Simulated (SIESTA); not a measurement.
CSO:

```xyz
3
Lattice="3.2940 1.9018 2.0235 -3.2940 1.9018 2.0235 0.0000 -3.8036 2.0235" Properties=species:S:1:pos:R:3 pbc="T T T"
S     0.0000    0.0000    3.2842
O     0.0000    0.0000    6.0189
C     0.0000    0.0000    4.8425
```

The cell comes from a database or a generator and needn't be the stable form of this composition.

Base run:

- Program: SIESTA 5.4.2
- Functional: BLYP
- Potentials or basis: PseudoDojo 0.4 standard (PBE files)
- Basis: DZP (energy shift 0.003 Ry)
- Grid cutoff: 800 Ry
- Energy shift: 0.003 Ry
- k mesh: 7 × 7 × 7
- Occupations: fermi-dirac, width 0.05 eV
- Spin: no spin polarisation

Its results: band gap on the k mesh 4.93 eV, indirect (least direct gap 5.03 eV); pressure 4.0 GPa; largest force 2.300 eV/Å.

Problem. The run is repeated on the same cell with these changes: functional from BLYP to LDA; potentials or basis from PseudoDojo 0.4 standard (PBE files) to PseudoDojo 0.4 standard (LDA files). What comes out?

Solution. Band gap on the k mesh 4.88 eV, indirect (least direct gap 4.99 eV); pressure 0.4 GPa; largest force 1.314 eV/Å.

Caveats: the basis of atomic orbitals isn't converged, which shifts pressures, moduli and gaps; the potentials were made for another functional, which shifts forces and pressure (some runs); forces of over 1 eV/Å show positions far from the minimum, so gaps and moduli don't describe the material at rest (some runs).

Not every run made on this cell is shown here.

Wall time of the runs with 3 atoms in the input: LDA band structure, 30 s on one thread of AMD EPYC 7R43 (Zen 3); BLYP band structure, 70 s on one thread of Intel Xeon at 2.5 GHz (Skylake/Cascade Lake). Launch command of the longer: `siesta < CSO.fdf > CSO.out 2>&1`. The times give a sense of scale, and aren't a controlled comparison. The hosts were shared with other jobs.
